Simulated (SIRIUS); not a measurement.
Pd in SIRIUS: convergence with smearing width

Crystal: Pd.

```
CELL_PARAMETERS angstrom
-1.57228 1.57228 1.57228
1.57228 -1.57228 1.57228
1.57228 1.57228 -1.57228
ATOMIC_POSITIONS crystal
Pd 0.00000 0.00000 0.00000
```

This isn't the form of Pd at room conditions, which is fcc.

```yaml
Program: SIRIUS 7.10.0
Task: single point
Functional: PBEsol
Potentials_or_basis: PseudoDojo 0.4.1 PBEsol standard (scalar relativistic)
Cutoff: 1127 eV
Density_cutoff: 4507 eV
k_mesh: 12 × 12 × 12
Occupations: gaussian, width 0.4 eV
Spin: no spin polarisation
```

These are the settings of the first run; the series varies smearing width, with any setting tied to it.

Hardware: 1 thread of Arm Neoverse V2, with other jobs on the host.

```tsv
smearing width	energy less the tightest run, at zero smearing (meV/atom)	SCF cycles	CPU time (s)	peak memory (GiB)
0.4 eV	-0.53	19	23	0.27
0.3 eV	0.37	20	23	0.27
0.2 eV	0.24	17	21	0.27
0.136 eV	-0.18	17	22	0.27
0.1 eV	-0.30	17	22	0.27
0.05 eV	-0.23	18	23	0.27
0.025 eV	-0.05	20	24	0.27
0.01 eV	0.00	15	20	0.27
```

Against the tightest run, the energy stays within 1 meV/atom from 0.4 eV on. Narrower smearing needs a denser k mesh, so at a fixed mesh the narrowest width isn't the most accurate. The tightest run that finished is the yardstick and may itself not be fully converged.
